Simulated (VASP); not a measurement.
# FeO: DFT+U run

FeO, Fm-3m (no. 225), 4 atoms in the cell. PBE, DFT+U; PAW potentials Fe, O (PBE set).

U: 5 eV on Fe d; Moments started: antiparallel; LDAUTYPE: 2.

## Input

INCAR:
```
ALGO     = Normal         # electronic algorithm
AMIX     = 0.2          
AMIX_MAG = 0.8          
BMIX     = 1E-4         
BMIX_MAG = 1E-4         
EDIFF    = 1E-6           # SCF threshold, eV
ENCUT    = 700            # plane-wave cutoff, eV
GGA      = PE             # functional
ISIF     = 2              # what is computed and relaxed
ISMEAR   = 0              # smearing method
ISPIN    = 2              # spin polarisation
LASPH    = T              # aspherical terms in the spheres
LCHARG   = F              # write CHGCAR
LDAU     = T              # DFT+U
LDAUJ    = 0 0          
LDAUL    = 2 -1           # shell
LDAUPRINT= 1            
LDAUTYPE = 2            
LDAUU    = 5 0            # U, eV
LMAXMIX  = 4              # l up to which the mixer works
LORBIT   = 11             # projections on sites
LREAL    = F              # projectors in reciprocal space
LWAVE    = F              # write WAVECAR
MAGMOM   = 4 -4 0 0       # initial moments
NELM     = 200            # most SCF steps
PREC     = Accurate       # precision mode
SIGMA    = 0.05           # smearing width, eV
```

KPOINTS:
```
Automatic mesh
0
Gamma
  13 13 7
  0 0 0
```

POSCAR:
```
FeO
1.0
    0.0000000000      2.1554000000      2.1554000000
    2.1554000000      0.0000000000      2.1554000000
    2.1554000000      4.3108000000     -2.1554000000
Fe O
2 2
Direct
    0.0000000000      0.0000000000      0.0000000000
    0.0000000000      0.5000000000      0.5000000000
    0.5000000000      0.7500000000      0.2500000000
    0.5000000000      0.2500000000      0.7500000000
```

Commands:
```
cat potpaw_PBE.64/Fe/POTCAR potpaw_PBE.64/O/POTCAR > POTCAR
mpirun -np 4 vasp_std > vasp.out
```

## Result

- Gap (eV): 0.00
- Largest site moment (muB): 3.77

The moments started antiparallel.

Limits: The series keep one set of starting moments; where a partly filled shell comes out metallic, symmetry may have kept it evenly filled; a lower state with a gap may exist; the moments are antiparallel here, which needn't be the real order.

VASP 6.6.1 took 651 s on 4 cores (Intel Xeon Platinum 8375C @ 2.90GHz (Ice Lake)), a shared host.
